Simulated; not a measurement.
# InPt₃: frozen-core PAW against all-electron methods

```xyz
4
Lattice="4.0186 0.0000 0.0000 0.0000 4.0186 0.0000 0.0000 0.0000 4.0186" Properties=species:S:1:pos:R:3 pbc="T T T"
In    0.0000    0.0000    0.0000
Pt    0.0000    2.0093    2.0093
Pt    2.0093    0.0000    2.0093
Pt    2.0093    2.0093    0.0000
```

Atoms are numbered in the order listed.

The cell is the one relaxed in the Materials Project (mp-20516), not relaxed further here; entries there can be hypothetical.

Spin polarisation is left out, and whether a magnetic state lies lower isn't shown here.

Spin–orbit coupling is left out, though it moves levels of the heavy atoms by tenths of an eV or more.

Levels of theory: DFT, r2SCAN, PAW with the program's default frozen-core files, scalar-relativistic; DFT, r2SCAN, all-electron PAW with datasets made for the crystal, scalar-relativistic; DFT, r2SCAN, all-electron LAPW, scalar-relativistic.

For PAW: a Γ-centred 10×10×10 k mesh, Fermi–Dirac smearing of 0.08 eV, cutoff 500 eV, no spin polarisation; the PAW files were made with PBE, and the program remakes their frozen cores for this functional. The crystal-made all-electron datasets (AE datasets) take a cutoff of 260 eV at this cell. LAPW targets a basis error of 1 meV/atom. The runs share mesh, smearing and spin set-up. Plane-wave (PAW) pressures include the program's estimate of the Pulay term.

Stress and pressure are positive in compression.

Spin–orbit coupling is left out, which moves gradients at and beside heavy atoms by some per cent and at worst by a factor of two.

In a metal, gradients converge slowly with the k mesh: the values move by tens of per cent from one mesh to another, at times in sign, so only the comparison on one mesh counts.

Levels count from the Fermi level.

```tsv
quantity	PAW	AE datasets	LAPW
pressure (GPa)	-0.61	-0.58	-0.57
highest filled level at X (eV)	-0.851	-0.851	-0.851
lowest empty level at X (eV)	0.512	0.513	0.513
highest filled level at Γ (eV)	-0.052	-0.051	-0.051
lowest empty level at Γ (eV)	?	0.456	0.456
highest filled level at R (eV)	?	-0.110	-0.109
lowest empty level at R (eV)	0.047	0.049	0.049
field gradient Vzz at Pt2 (10²¹ V/m²)	-9.42	?	–
```

Q: Fill in "PAW" for the row "lowest empty level at Γ (eV)".

A: 0.462.

Q: Fill in "PAW" for the row "highest filled level at R (eV)".

A: -0.100.

Q: Fill in "AE datasets" for the row "field gradient Vzz at Pt2 (10²¹ V/m²)".

A: -10.04.

Time and hardware: 3 timed runs behind this (inputs of 4 atoms) took 30 to 93 s of wall time each, on one thread (processor not recorded). Launch command: `dft run input.yaml --threads 1 --pin off --max-ram 4096MiB --backend cpu --events-out ev --progress --plain --runs-dir out`. The program was a development build.
